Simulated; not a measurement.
# WN$_{2}$: relaxed-ion elastic tensor

The calculation used an electronic-structure code, DFT PBE, scalar-relativistic, plane waves, PAW. Settings: 420 eV plane-wave cutoff, Γ-centred 12×12×8 mesh, fixed occupations. No spin polarisation.

Equilibrium structure at this level:
```yaml
crystal:
  lattice:
    - [2.92532, 0.00000, 0.00000]
    - [-1.46266, 2.53340, 0.00000]
    - [0.00000, 0.00000, 3.91261]
  atoms:
    - { symbol: W, position: [0.66667, 0.33333, 0.50000] }
    - { symbol: N, position: [0.00000, 0.00000, 0.81825] }
    - { symbol: N, position: [0.00000, 0.00000, 0.18175] }
```

It was relaxed at this level from a Materials Project cell. Spin–orbit coupling is left out, which matters for heavy elements.

Q: Give the relaxed-ion elastic constants (GPa, Voigt order xx yy zz yz xz xy, on the Cartesian axes of the cell above).

A:
C11 = 577.0, C12 = 181.0, C13 = 190.7, C22 = 577.0, C23 = 190.7, C33 = 958.7, C44 = 223.4, C55 = 223.4, C66 = 198.0 GPa; the others vanish.

Q: Is the crystal stable against homogeneous strain?

A: Yes: the least eigenvalue of the tensor is 198.0 GPa.

Q: And the moduli of a polycrystal (Hill averages)?

A: B = 351 GPa, G = 228 GPa, E = 562 GPa, ν = 0.23.

Run time: a run of the PBE elastic-constant calculation behind this (3 atoms in its input) took 10 min on one thread of Intel Xeon at 2.5 GHz (Skylake/Cascade Lake), with a peak memory of 0.56 GiB. The host was shared with other jobs. The program was a development build.
